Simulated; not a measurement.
# TiClO (Pmmn): phonons with PBE

Aim: the phonons of TiClO with PBE.

Program: an electronic-structure code. These are calculated values, not measurements. Logs are shortened: lines on timing, memory, paths and dates and some standing lists are left out, and cuts for length are marked.

**Experimental background.**

From “Unusual quasi-one-dimensional electron dispersions in the spin-1/2 quantum magnet TiOCl”, 2005, arxiv:cond-mat/0506203, for a bulk crystal of TiClO: band gap 2 eV (optical).

How close the calculation comes is told below.

## (1) The structure

The structure is orthorhombic, space group Pmmn (No. 59). The conventional cell has a = 3.380 Å, b = 3.790 Å, c = 8.030 Å, α = 90.00°, β = 90.00°, γ = 90.00°. Ti (site symmetry mm2) has 2 O at 1.95 Å as nearest neighbours. Cl (site symmetry mm2) has 2 Ti at 2.32 Å as nearest neighbours. O (site symmetry mm2) has 2 Ti at 1.95 Å as nearest neighbours.

## (2) Phonons, PBE

File input.yaml:

```yaml
crystal:
  lattice:
    - [3.38, 0.0, 0.0]
    - [0.0, 3.79, 0.0]
    - [0.0, 0.0, 8.03]
  atoms:
    - { symbol: Ti, position: [0.5, 0.0, 0.878] }
    - { symbol: Ti, position: [0.0, 0.5, 0.122] }
    - { symbol: Cl, position: [0.0, 0.0, 0.68] }
    - { symbol: Cl, position: [0.5, 0.5, 0.32] }
    - { symbol: O, position: [0.0, 0.0, 0.065] }
    - { symbol: O, position: [0.5, 0.5, 0.935] }
hamiltonian:
  xc: pbe
  pseudopotentials: { kind: paw }
kpoints:
  mp_grid: { grid: [8, 6, 4] }
scf:
  occupations: { method: fermi_dirac, width: 0.05 }
phonons:
  method: dfpt
```

Potentials or basis: built-in PAW.

Launch:

```
$ dft run input.yaml --threads 2 --pin off --max-ram 5632MiB --backend cpu --events-out ev --progress --plain --runs-dir out
```

The program printed:

```text
Warning: RAYON_NUM_THREADS=2 ignored (pool sized by the plan → 2); use --threads N
zone centre: on kpoints.mp_grid the ground state, and the responses unless they are solved on pairs of k-points, stand on 60 of the mesh's 192 k-points, reduced under 4 symmetry operations, with k and −k counted as one. Each operation leaves every solved displacement unchanged or reverses it
Engine: dft, aarch64-unknown-linux-gnu
Pseudopotentials: kind: paw
Pseudopotential: Ti, paw, valence charge 12, recommended cutoff 420 eV (normal), Ti.paw
Pseudopotential: Cl, paw, valence charge 7, recommended cutoff 420 eV (normal), Cl.paw
Pseudopotential: O, paw, valence charge 6, recommended cutoff 420 eV (normal), O.paw
Functional definition: PBE
  parameter kappa = 0.804
  parameter beta = 0.06672455060314922
  exchange = pbe_x(kappa = kappa, mu = beta*pi^2/3)
  correlation = pbe_c(beta = beta)
Crystal: 6 atoms, lattice volume = 102.866 Å³
Basis set: ecut = 420 eV, 2029 PW (Γ), exchange–correlation on 48×60×108 points (8 copies of the dense FFT grid, shifted against one another)
Bands: 31, of which v1, the nominal top of the filled ones, is band 25 counted from 1 (24 counted from 0)
Symmetry: 8 space group operations
k-points: 60 of 192 (irreducible under 4 space group operations, time reversal used)
Non-local potential: Ti, projectors of the file, l = 0: 3, l = 1: 2, l = 2: 3, l = 3: 1
Non-local potential: Cl, projectors of the file, l = 0: 2, l = 1: 2, l = 2: 2
Non-local potential: O, projectors of the file, l = 0: 2, l = 1: 2, l = 2: 1
PAW form: soft (Blöchl's): semilocal exchange-correlation on the pseudo side does not see the compensation charge
PAW one-centre angular grid: Ti, 590 points (default); XC on 64 Gauss nodes
PAW one-centre angular grid: Cl, 110 points (default); XC on 64 Gauss nodes
PAW one-centre angular grid: O, 110 points (default); XC on 64 Gauss nodes
Initial density: superposition of atomic densities (neutral atoms: chi_scale 0, normalization atom), corrected by the library's trained network
Initial wavefunctions: pseudopotential atomic-orbital guess
Functional: x = pbe(κ = 0.804, μ = 0.2195149727645171), c = pbe(β = 0.06672455060314922)
SCF iter   1: F=—  HF=-8301.628536 eV  |F-HF|=—  |Δ(HF+E_count)|=         —  Δρ=4.46e-3  dr2=1.87e-2  ethr=1.77e-3  ⟨swp⟩=6.2  Hψ=8107  notcnv=0
preconditioner: auto → LDOS  [metal: Δε(μ)=0.046 eV  Ē_g=9.316 eV  σ=0.050 eV  W_gap=0.22  n_scr=22 (ndim 8)  ℏωp=21.3 eV  f_vac=0.134  D(μ)=6.40/eV (n_scr^D=58)  β→1.0]
SCF iter   2: F=—  HF=-8301.627843 eV  |F-HF|=—  |Δ(HF+E_count)|=   6.92e-4  Δρ=1.98e-3  dr2=2.79e-3  ethr=3.74e-5  ⟨swp⟩=2.1  Hψ=3478  notcnv=0
SCF iter   3: F=—  HF=-8301.627136 eV  |F-HF|=—  |Δ(HF+E_count)|=   7.07e-4  Δρ=7.69e-4  dr2=1.02e-3  ethr=5.57e-6  ⟨swp⟩=2.0  Hψ=2949  notcnv=0
SCF iter   4: F=—  HF=-8301.627009 eV  |F-HF|=—  |Δ(HF+E_count)|=   1.27e-4  Δρ=4.39e-4  dr2=2.43e-4  ethr=2.03e-6  ⟨swp⟩=2.0  Hψ=2470  notcnv=0
SCF iter   5: F=—  HF=-8301.626961 eV  |F-HF|=—  |Δ(HF+E_count)|=   4.82e-5  Δρ=1.20e-4  dr2=2.62e-5  ethr=4.86e-7  ⟨swp⟩=2.0  Hψ=2557  notcnv=0
SCF iter   6: F=—  HF=-8301.626956 eV  |F-HF|=—  |Δ(HF+E_count)|=   4.10e-6  Δρ=2.55e-5  dr2=6.20e-7  ethr=5.24e-8  ⟨swp⟩=2.0  Hψ=2669  notcnv=0
SCF iter   7: F=—  HF=-8301.626958 eV  |F-HF|=—  |Δ(HF+E_count)|=   1.88e-6  Δρ=5.48e-6  dr2=2.61e-8  ethr=1.24e-9  ⟨swp⟩=2.1  Hψ=3141  notcnv=0
SCF iter   8: F=—  HF=-8301.626958 eV  |F-HF|=—  |Δ(HF+E_count)|=   3.11e-8  Δρ=1.99e-6  dr2=2.43e-9  ethr=5.22e-11  ⟨swp⟩=2.0  Hψ=3237  notcnv=0
SCF iter   9: F=—  HF=-8301.626958 eV  |F-HF|=—  |Δ(HF+E_count)|=  4.40e-10  Δρ=5.05e-7  dr2=1.97e-10  ethr=4.86e-12  ⟨swp⟩=2.0  Hψ=3214  notcnv=0
SCF iter  10: F=—  HF=-8301.626958 eV  |F-HF|=—  |Δ(HF+E_count)|=  7.28e-11  Δρ=1.24e-7  dr2=1.12e-11  ethr=1.00e-12  ⟨swp⟩=2.0  Hψ=2374  notcnv=0
SCF iter  11: F=-8301.626958 eV  HF=-8301.626958 eV  |F-HF|=0.00e0  |Δ(HF+E_count)|=  1.64e-11  Δρ=4.52e-8  dr2=1.04e-12  ethr=1.00e-12  ⟨swp⟩=5.5  Hψ=7819  notcnv=0
SCF 1 converged in 11 iterations: F = -8301.626958 eV  dr2 = 1.04e-12
DFPT response loops at Γ: preconditioner auto → Kerker (q_TF=auto, 2.419 Å⁻¹) (partly filled bands, converged f_vac=0.129); β = 1.00, the filter's whole step (`scf.mixing.beta` (0.50) is not read by the response loops under this deck's `scf.mixing.preconditioner`; to damp them name `kerker` or `kerker_dos`, under which they read `scf.mixing.beta`, and type it under 1.00, their step now; both keys bind the ground state too); Broyden in place of MSR1
SCF converged after 11 iterations
Free energy (F): -8301.626958 eV
Harris-Foulkes:  -8301.626958 eV  (|F-HF|=0.00e0)
Internal energy: -8301.574005 eV  (E = F + TS)
E sigma→0 (E₀):  -8301.600482 eV
Entropy (-TS):   -0.052954 eV (-8.826 meV/atom)
Fermi energy:    8.283108 eV
--- Per-component energies (eV) ---
  E_band       = -522.705715
  E_kinetic    = 1219.642749
  E_local      = -5446.025733  (includes V_loc(G=0)·N_el)
  E_nonlocal   = 167.233097
  E_hartree    = 2309.422502
  E_xc         = -558.090980
  E_vxc        = -678.052502  (∫ρ·V_xc dr)
  E_paw        = -3728.654475  (= ΣΔE_a)
  E_vpaw       = -404.353737  (= ΣTr[D̂ρ^β])
  E_aug_tail   = 0.005394  (compensation charges beyond the density's cutoff)
  E_ewald      = -2265.106559
  E_smearing   = -0.052954  (= −TS)
  E_closure    = -0.000000  (closes the sum)
  Σ components = -8301.626958   (vs F -8301.626958, Δ=0.00e0)
--- Band table (eV; the first three rows and the last of 60) ---
  k-point 0: bands = ["-50.2314", "-50.2017", "-26.7239", "-26.6293", "-26.4781", "-26.4312", "-26.3646", "-26.3484", "-12.3120", "-11.5431", "-8.9524", "-8.8591", "1.4253", "1.4282", "1.4441", "2.0775", "2.8165", "2.9138", "3.3182", "3.5905", "3.7426", "3.8740", "4.0347", "4.4123", "7.7116", "7.8780", "8.1316", "8.7084", "9.5466", "9.7031", "10.3255"]
  k-point 1: bands = ["-50.2314", "-50.2017", "-26.7239", "-26.6293", "-26.4781", "-26.4312", "-26.3646", "-26.3484", "-12.3115", "-11.5431", "-8.9910", "-8.8201", "1.2092", "1.4443", "1.6375", "2.0818", "2.8758", "2.9692", "3.3686", "3.5707", "3.7720", "3.8454", "3.8657", "4.3944", "7.7206", "7.8781", "8.1267", "8.7082", "9.5202", "9.7264", "10.2774"]
  k-point 2: bands = ["-50.2314", "-50.2017", "-26.7239", "-26.6293", "-26.4780", "-26.4312", "-26.3646", "-26.3484", "-12.3110", "-11.5431", "-9.0169", "-8.7939", "1.1216", "1.4442", "1.7143", "2.0859", "2.8435", "3.2810", "3.4140", "3.5019", "3.5549", "3.8037", "3.8512", "4.3757", "7.7327", "7.8783", "8.1189", "8.7079", "9.4987", "9.7447", "10.2525"]
  k-point 59: bands = ["-50.2069", "-50.2069", "-26.7882", "-26.7882", "-26.4850", "-26.4850", "-26.3815", "-26.3815", "-11.2483", "-11.2483", "-8.5167", "-8.5167", "0.3947", "0.3947", "1.7676", "1.7676", "2.1039", "2.1039", "2.5197", "2.5197", "2.9609", "2.9609", "3.6857", "3.6857", "8.5811", "8.5811", "8.9653", "8.9653", "9.3985", "9.3985", "10.4758"]
--- Phonons (Γ-DFPT): 9 representative perturbations + reference, on 60 of 192 k-points (Σ response iterations 32) ---
  k mesh reduced under 4 symmetry operations, with k and −k counted as one. Each operation leaves every solved displacement unchanged or reverses it
  ASR residual: 1.073e-3 → 0.000e0 eV/Å²; symmetrization residual: 3.780e-5 eV/Å²
  ASR residual per site (eV/Å²): 1.07e-3 1.07e-3 8.23e-5 8.23e-5 2.54e-5 2.54e-5
  Γ frequencies (cm⁻¹): -288.50 0.00 0.00 0.00 70.65 73.34 156.03 166.51 181.66 199.58 298.87 309.16 315.18 327.99 395.46 411.64 433.58 561.74
  non-analytic LO–TO correction: not included (Born effective charges unavailable; polar crystals: no LO–TO splitting at Γ)
```

It took 1.8 min on 2 threads of Arm Neoverse V2, shared host; peak memory 0.96 GiB.

What came out:

```yaml
Free_energy: -8301.6270 eV
Band_gap_on_the_k_mesh: none (metal or under the smearing width)
Highest_phonon_frequency_at_Γ: 562 cm⁻¹
Most_unstable_mode: 288i cm⁻¹
```

Phonon frequencies in cm⁻¹ (negative: imaginary):
| q point | frequencies |
| --- | --- |
| (0.000, 0.000, 0.000) | -288 0 0 0 71 73 156 167 182 200 299 309 315 328 395 412 434 562 |

Caveat: some modes are imaginary; the cell's inner coordinates are idealised or old, which leaves forces on the atoms; semilocal functionals often make such compounds metallic where correlation or magnetic order opens a gap, which also shifts bond lengths.

## (3) Comparison with measurements

Step 2. Measured gap of TiClO: 2 eV (optical; quoted in “Unusual quasi-one-dimensional electron dispersions in the spin-1/2 quantum magnet TiOCl”, 2005, arxiv:cond-mat/0506203). This calculation gives 0.00 eV (-2.00 eV). So large a miss can be the level of theory's own, or it may mean another phase, state or a wrong row. The value is that of PBE on a finite k mesh, which can miss the band edges, without temperature or zero-point motion. Semilocal functionals fall short of measured gaps as a rule.
